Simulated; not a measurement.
# MgB2 (P6/mmm): a single-point run

The task is a single-point run on MgB2 (P6/mmm). The structure is shown as the input types it.

Computed with an electronic-structure code (DFT PBE, scalar-relativistic, plane waves, PAW, unless a step's input says otherwise).

2 further runs of the same task are left out: 2 that didn't finish.

## (1) The starting structure

Symmetry: P6/mmm, No. 191, hexagonal system. Conventional cell: a = 3.078 Å, b = 3.078 Å, c = 3.514 Å, α = 90.00°, β = 90.00°, γ = 120.00°. Mg (site symmetry 6/mmm) is surrounded by 12 B at 2.50 Å. B (site symmetry -6m2) is surrounded by 3 B at 1.78 Å and 6 Mg at 2.50 Å.

Coordinates:

```
Mg B
1.0
     3.07820    0.00000    0.00000
    -1.53910    2.66580    0.00000
     0.00000    0.00000    3.51362
Mg B
1 2
Cartesian
  0.0000 0.0000 0.0000
  0.0000 1.7772 1.7568
  1.5391 0.8886 1.7568
```

## (2) Input and run

input.yaml reads:

```yaml
crystal:
  lattice:
    - [3.078202203598, 0.0, 0.0]
    - [-1.539101101799, 2.665801306301, 0.0]
    - [0.0, 0.0, 3.5136169794]
  atoms:
    - { symbol: Mg, position: [0.0, 0.0, 0.0] }
    - { symbol: B, position: [0.3333333333333, 0.6666666666667, 0.5] }
    - { symbol: B, position: [0.6666666666667, 0.3333333333333, 0.5] }
basis:
  ecutwfc: 420
  ecutrho_ratio: 4
kpoints:
  mp_grid: { grid: [1, 1, 1] }
hamiltonian:
  xc: pbe
scf:
  occupations: { method: gaussian, width: 0.05 }
  max_iter: 80
output:
  forces: true
  stress: true
```

Launch:

```
$ dft run input.yaml --threads 4 --pin off --max-ram 7168MiB --backend cpu --events-out ev --progress --plain --runs-dir out
```

Q: Will this input give a usable result? If not, why, and what should change?

The program finished normally. It gives a pressure of 29 GPa, which is large; a structure far from rest gives such values too, whatever the setting.

In the input, kpoints.mp_grid.grid is [1, 1, 1]. One k-point can't sample the Brillouin zone of so small a cell.

Run again and compare: set kpoints.mp_grid.grid to [12, 12, 10].

Of two timed runs behind this (inputs of 3 atoms), the shorter took 0.19 s of wall time and the longer 5.2 s, on 4 threads of Arm Neoverse V2. For example: PBE single point, 5.2 s. The hosts were shared, and the program was a development build.
